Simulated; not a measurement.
# How much do the gradients of H₄BrN depend on the method?

Cell: a COD entry, ions relaxed with PBE at fixed cell.

Space group P4/nmm:1 (No. 129); a = 5.8260, c = 4.1360 Å.

```
site  Wyckoff  site symmetry       x       y       z
   H       8i            .m.  0.0000  0.1472  0.1440
  Br       2c            4mm  0.0000  0.5000  0.4251
   N       2a           -4m2  0.0000  0.0000  0.0000
```

One atom of each set is listed.

First run. Method: Kohn–Sham DFT, PBE, plane waves and PAW, scalar-relativistic, 420 eV cutoff, Γ-centred 5×5×7 k-points, Fermi–Dirac smearing 0.02 eV.

```csv
site,V_zz (10²¹ V/m²),η
H,2.67,0.00
Br,-3.83,0.00
N,-0.063,0.00
```

Second run. The same atoms and settings, except that the functional is r2SCAN and the cutoff is 500 eV.

(1) What does the second run give?

Results:

(1) 

| site | V_zz | η | change of V_zz |
| --- | --- | --- | --- |
| H | 2.60 | 0.00 | -0.07 |
| Br | -3.42 | 0.00 | +0.41 |
| N | -0.061 | 0.00 | 0.00 |

The largest change of V_zz is on Br, from -3.83 to -3.42. In per cent, |V_zz| changes by -3 on H, -11 on Br (all sites that start above 0.5).

The lattice is static: at room temperature ammonium may turn and average the couplings of its hydrogen.
For the second run: The largest force is 0.4 eV/Å, so the atoms aren't at the calculated equilibrium and relaxing them would move these values.

Two timed runs behind this (inputs of 12 atoms) took 22 s of wall time each, on one thread of Arm Neoverse V1. Launch command: `dft run input.yaml --threads 1 --pin off --max-ram 2560MiB --backend cpu --events-out ev --progress --plain --runs-dir out`. The hosts were shared, so the times are rough. The program was a development build.
